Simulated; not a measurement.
## TaBr5 — field gradients at the nuclei

The cell is a refined structure from the COD, its atoms then relaxed with PBE in this cell.

Space group C2/m (No. 12); a = 19.4330, b = 18.7750, c = 6.2034 Å, β = 90.72°.

```csv
site,Wyckoff,site symmetry,x,y,z
Ta1,4h,2,0.5000,0.8896,0.5000
Ta3,8j,1,0.1668,0.8896,0.9836
Br7,4i,m,0.1143,0.0000,0.2091
Br9,8j,1,0.6107,0.3077,0.2284
Br13,8j,1,0.5636,0.4014,0.7469
Br17,8j,1,0.2231,0.8076,0.7398
Br21,4i,m,0.2191,0.0000,0.7571
Br23,8j,1,0.3968,0.9017,0.7285
Br27,8j,1,0.2702,0.9018,0.2196
Br31,8j,1,0.5562,0.8074,0.7474
Br35,4i,m,0.5525,0.0000,0.7304
```

One atom of each set is listed; the run and its k-mesh use a cell of 36 atoms with edges of 13.51, 13.51, 6.20 Å.

The numbers come from a DFT calculation (PBE, plane waves and PAW, scalar-relativistic, 420 eV cutoff, Γ-centred 2×2×5 k-points, Fermi–Dirac smearing 0.02 eV).

C_Q = eQV_zz/h, which is 24.18 MHz for Q = 1 b and V_zz = 10²¹ V/m²; η = (V_xx − V_yy)/V_zz.

Ta-181: I = 7/2, Q = 3170 mb; ⁷⁹Br: I = 3/2, Q = 308.7 mb. Nuclear quadrupole moments: year-2017 set (Pyykkö).

(1) Give the quadrupolar parameters of the distinct sites.

Results:

(1) 

```csv
site,atoms,first shell,V_zz (10²¹ V/m²),η,C_Q (MHz)
Ta1,2,6 Br at 2.43–2.71 Å,-18.13,0.54,-1390
Ta3,4,6 Br at 2.43–2.71 Å,-18.07,0.57,-1385
Br7,2,"2 Ta at 2.71 Å, angle 100°",-28.4,0.30,-212
Br9,4,1 Ta at 2.43 Å,16.84,0.67,126
Br13,4,1 Ta at 2.48 Å,17.01,0.03,127
Br17,4,1 Ta at 2.43 Å,16.90,0.68,126
Br21,2,"2 Ta at 2.71 Å, angle 100°",-28.4,0.30,-212
Br23,4,1 Ta at 2.48 Å,16.93,0.02,126
Br27,4,1 Ta at 2.48 Å,16.96,0.02,127
Br31,4,1 Ta at 2.43 Å,16.71,0.67,125
Br35,2,"2 Ta at 2.71 Å, angle 100°",-28.3,0.30,-212
```

At Br9, Br13, Br17, Br23, Br27 and Br31 V_zz points along its bond to Ta (within 10°) in each case. At Br7, Br21 and Br35 V_zz stands upright on the plane of its two bonds (within 1°) in each case.

Without spin–orbit coupling the gradients at and beside Ta can be off by some per cent, at some sites by more. With these PAW files V_zz is typically within 2 to 3 % of all-electron values, but misses above 10 % occur on Ta.

The run behind this (36 atoms in its input) needed 3.5 min of wall time on 4 threads of Arm Neoverse V2. The command was `dft run input.yaml --threads 4 --pin off --max-ram 8192MiB --backend cpu --events-out ev --progress --plain --runs-dir out`. The host was shared with other jobs. The program was a development build.
